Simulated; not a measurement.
## From barrier to diffusion: C in ZrO2

Level of theory: DFT PBE, scalar-relativistic, plane waves, PAW. Settings: 420 eV cutoff, 2×2×2 k-mesh, Gaussian smearing of 0.02 eV, no spin polarisation.

Host crystal, relaxed:

```cif
data_structure
_symmetry_space_group_name_H-M 'P 1'
_symmetry_Int_Tables_number 1
_cell_length_a 3.6210
_cell_length_b 3.6210
_cell_length_c 5.2824
_cell_angle_alpha 90.000
_cell_angle_beta 90.000
_cell_angle_gamma 90.000
_cell_volume 69.26
loop_
_atom_site_label
_atom_site_type_symbol
_atom_site_fract_x
_atom_site_fract_y
_atom_site_fract_z
_atom_site_occupancy
Zr1 Zr 0.00000 0.00000 0.00000 1
Zr2 Zr 0.50000 0.50000 0.50000 1
O1 O 0.00000 0.50000 0.30719 1
O2 O 0.00000 0.50000 0.80719 1
O3 O 0.50000 0.00000 0.69281 1
O4 O 0.50000 0.00000 0.19281 1
```

In a supercell of 24 host sites, interstitial C hops to an equivalent place, moving 0.71 Å. Climbing-image nudged elastic band at fixed cell; the order of the saddle wasn't checked, and the small cell leaves errors of about a tenth of an eV.

```
image path (Å) E − E(0) (eV)
    0      0.00          0.000
    1      1.37          0.645
    2      2.73          1.616
    3      4.31          0.781
    4      5.90          0.000
```

Problem. What are the barriers forward and back, and what attempt frequency does the shape suggest?

Solution. Forward 1.62 eV, back 1.62 eV, the ends being level. For a sinusoidal profile E_b sin²(πx/l), with the C atom alone moving, ν = (1/l)√(E_b/2m) = 3.6×10¹³ s⁻¹, within an order of magnitude of the customary 10¹³ s⁻¹; a true prefactor needs the vibrations at the minimum and at the saddle.

Problem. With ν = 10¹³ s⁻¹, give the forward jump rate along this one path, the wait 1/k for that jump, the diffusivity D ≈ l²k and the distance √(Dt) covered in an hour at 300, 600 and 1000 K, taking the host as solid throughout.

Solution. k = ν exp(−E_b/k_BT):
```json
{"T (K)": "300", "k (1/s)": "7.1×10⁻¹⁵", "wait (s)": "1.4×10¹⁴", "D (cm²/s)": "3.6×10⁻³¹", "√(Dt) in 1 h (nm)": "3.6×10⁻⁷"}
{"T (K)": "600", "k (1/s)": "0.27", "wait (s)": "3.8", "D (cm²/s)": "1.3×10⁻¹⁷", "√(Dt) in 1 h (nm)": "2.2"}
{"T (K)": "1000", "k (1/s)": "7.2×10⁴", "wait (s)": "1.4×10⁻⁵", "D (cm²/s)": "3.6×10⁻¹²", "√(Dt) in 1 h (nm)": "1138"}
```

D = l²k holds for six equivalent jumps in three dimensions (z l²k/6) and is a scale otherwise. Long-range transport needs a connected net of such jumps, and traps slow it. D is that of an interstitial already there. An error of 0.1 eV in the barrier changes k by a factor of 48 at 300 K and 3.2 at 1000 K.

Run time: a run of the PBE path search behind this (25 atoms in its input) took 3.6 min of wall time on 4 threads of AMD EPYC 9R45 (Zen 5), with a peak memory of 1.7 GiB. The command was `dft run input.yaml --threads 4 --pin off --max-ram 10240MiB --backend cpu --events-out ev --progress --plain --runs-dir out`. The machine was shared, and the program was a development build.
